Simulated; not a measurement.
**LaS under changes of volume**

One of the cells (25.077 Å³/atom); the others are scaled copies at fixed shape and fractional positions:

```
CELL_PARAMETERS angstrom
0.00000 2.92700 2.92700
2.92700 0.00000 2.92700
2.92700 2.92700 0.00000
ATOMIC_POSITIONS crystal
La 0.00000 0.00000 0.00000
S 0.50000 0.50000 0.50000
```

```yaml
Program: an electronic-structure code
Functional: LDA
Potentials_or_basis: built-in PAW
Cutoff: "420 eV (not typed: the program's choice for these potentials)"
k_mesh: 8 × 8 × 8
Occupations: fermi-dirac, width 0.05 eV
Spin: no spin polarisation
```

```csv
volume (Å³/atom),energy over the lowest point (meV/atom),pressure (GPa)
23.572,2.22,1.8
24.074,0.00,-0.3
24.575,3.90,-2.1
25.077,13.25,-3.8
25.578,?,?
26.080,46.02,-6.5
26.581,68.42,-7.7
```

Question: What does the run at 25.578 Å³/atom give?

Answer: Energy over the lowest point 27.47 meV/atom; pressure -5.2 GPa.

Worked out: A Birch-Murnaghan fit of order 3 (a polynomial in V^(-2/3)) to the other rows has its minimum at 24.00 Å³/atom with B0 = V·E''(V) = 95 GPa and B' = 4.5. It gives 27.45 meV/atom at 25.578 Å³/atom, against the run's 27.47, and -dE/dV = -5.3 GPa, against -5.2.

Energies are extrapolated to zero smearing.

Caveats: the PAW data sets come from PBE, with cores solved anew for the run's functional, which leaves a small shift of forces and pressure.

Time and hardware: 7 timed runs behind this (LDA single point; inputs of 2 atoms) took 0.78 to 1 s of wall time each (median 0.81 s), on 2 threads of Arm Neoverse V1. Launch command: `dft run input.yaml --threads 2 --pin off --max-ram 5120MiB --backend cpu --events-out ev --progress --plain --runs-dir out`. The hosts were shared, so the times are rough. The program was a development build.
